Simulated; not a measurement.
ZrAl3:

```
Zr Al
1.0
     4.08196    0.00000    0.00000
     0.00000    4.08196    0.00000
     0.00000    0.00000    4.08196
Zr Al
1 3
Direct
  0.00000 0.00000 0.00000
  0.50000 0.50000 0.00000
  0.50000 0.00000 0.50000
  0.00000 0.50000 0.50000
```

The cell comes from a database or a generator and needn't be the stable form of this composition.

- Program: an electronic-structure code
- Task: single point
- Functional: PBE
- Potentials or basis: built-in PAW
- Cutoff: 420 eV (not typed: the program's choice for these potentials)
- k mesh: 7 × 7 × 7
- Occupations: fermi-dirac, width 0.05 eV
- Spin: no spin polarisation

On this cell: pressure 1.7 GPa; largest force zero by symmetry; band gap on the k mesh none (metal or under the smearing width).

The same run follows on a disturbed copy (atoms moved at random, drawn with an rms of 0.05 Å):

```
Zr Al
1.0
     4.08196    0.00000    0.00000
     0.00000    4.08196    0.00000
     0.00000    0.00000    4.08196
Zr Al
1 3
Cartesian
  0.0098 -0.0354 -0.0060
  2.0564 2.0825 0.0298
  2.0162 0.0192 2.0868
  0.0056 2.0285 2.0234
```

Question: What changes?

Answer: The energy (extrapolated to zero smearing) moves by +8.8 meV/atom; pressure 1.9 GPa; largest force 0.629 eV/Å; band gap on the k mesh none (metal or under the smearing width).

Forces on the atoms (eV/Å):
```
Zr  -0.158  0.563  0.233
Al  -0.059 -0.470 -0.081
Al   0.257 -0.045 -0.324
Al  -0.040 -0.048  0.172
```

Stress tensor (GPa, compression positive):
```
 2.07  0.00 -0.08
 0.00  1.84 -0.07
-0.08 -0.07  1.81
```

Of two timed runs behind this (PBE single point; inputs of 4 atoms), the shorter took 0.84 s of wall time and the longer 8.7 s, on 2 threads of Arm Neoverse V1. Launch command: `dft run input.yaml --threads 2 --pin off --max-ram 5120MiB --backend cpu --events-out ev --progress --plain --runs-dir out`. The hosts were shared, and the program was a development build.
